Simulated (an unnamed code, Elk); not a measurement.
## AgCl: Fourier components of the all-electron density

```yaml
crystal:
  lattice:
    - [1.87091, -5.55660, 0.00000]
    - [1.87091, 5.55660, 0.00000]
    - [0.00000, 0.00000, 3.92404]
  atoms:
    - { symbol: Ag, position: [0.39656, 0.60344, 0.75000] }
    - { symbol: Ag, position: [0.60344, 0.39656, 0.25000] }
    - { symbol: Cl, position: [0.86545, 0.13455, 0.25000] }
    - { symbol: Cl, position: [0.13455, 0.86545, 0.75000] }
```

Atoms are numbered in the order listed.

The conventional cell has a = 3.742 Å, b = 11.113 Å, c = 3.924 Å, α = 90.00°, β = 90.00°, γ = 90.00°. Around Ag (atom 1) lie 5 Cl at 2.73 to 2.91 Å and 2 Ag at 3.02 Å. Around Cl (atom 3) lie 5 Ag at 2.73 to 2.91 Å.

Structure from Materials Project entry mp-570858 (possibly hypothetical), not relaxed further.

All numbers below come from DFT, PBE, all-electron APW+lo, Dirac cores, scalar-relativistic bands in Elk 11.2.3 with local patches.

Settings: a Γ-centred 8×8×7 k mesh, Fermi–Dirac smearing of 0.0272 eV, R·Kmax = 8 on the mean sphere radius, lmax = 10, no spin polarisation; local orbitals for empty d or f shells were added to the species files; the unnamed code's LAPW agrees with Elk's plain run of this crystal within 0.15 eV in the gap (where the two part, Elk's levels and gaps are left out).

|F| is in electrons for the cell listed above (4 atoms), for atoms at rest (no thermal factor, no anomalous dispersion); h k l refer to that cell's reciprocal vectors, one member of each set of equal d and |F|.

| h k l | count | d (Å) | sin θ/λ (1/Å) | F modulus (e) |
| --- | --- | --- | --- | --- |
| 1 -1 0 | 2 | 5.5566 | 0.090 | 20.04 |
| 0 0 1 | 2 | 3.9240 | 0.127 | ? |
| 0 1 0 | 4 | 3.5462 | 0.141 | 47.60 |
| 1 -1 1 | 4 | 3.2053 | 0.156 | 51.56 |
| 2 -2 0 | 2 | 2.7783 | 0.180 | ? |
| 1 -2 0 | 4 | 2.6325 | 0.190 | 8.22 |
| 0 1 -1 | 8 | 2.6310 | 0.190 | ? |
| 2 -2 1 | 4 | 2.2675 | 0.221 | 43.40 |
| 2 -1 1 | 8 | 2.1861 | 0.229 | 80.29 |
| 0 0 2 | 2 | 1.9620 | 0.255 | 90.74 |
| 3 -2 0 | 4 | 1.9109 | 0.262 | 58.87 |
| 1 1 0 | 2 | 1.8709 | 0.267 | 88.80 |

Fill in the row 0 0 1.

|F| = 0.00 e.

Fill in the row 0 1 -1.

|F| = 65.31 e.

Fill in the row 2 -2 0.

|F| = 91.88 e.

What is F(000)?

The number of electrons in the cell, 128.

Wall-clock times with 4 atoms in the input: unnamed code, 1.8 min on one thread (processor not recorded). The unnamed code was a development build.
